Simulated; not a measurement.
PdAu3:

```
CELL_PARAMETERS angstrom
4.07108 0.00000 0.00000
0.00000 4.07108 0.00000
0.00000 0.00000 4.07108
ATOMIC_POSITIONS crystal
Au 0.50000 0.50000 0.00000
Au 0.50000 0.00000 0.50000
Au 0.00000 0.50000 0.50000
Pd 0.00000 0.00000 0.00000
```

The cell comes from a database or a generator and needn't be the stable form of this composition.

Base run:

- Program: an electronic-structure code
- Functional: r2SCAN
- Potentials or basis: all-electron LAPW, scalar-relativistic
- Cutoff: 231 eV
- Density cutoff: 925 eV
- Basis error allowed: 0.002 eV/atom
- k mesh: 7 × 7 × 7
- Occupations: fermi-dirac, width 0.05 eV
- Spin: no spin polarisation

Its results: pressure -0.4 GPa.

Question: The run is repeated on the same cell with these changes: functional from r2SCAN to PBEsol. What comes out?

Answer: Pressure -5.3 GPa.

Not every run made on this cell is shown here.

Wall-clock times with 4 atoms in the input: PBEsol band structure, 39 s; r2SCAN band structure, 44 s. They ran on 2 threads of Arm Neoverse V1. Each time covers all that its run computed. The hosts were shared, and the program was a development build.
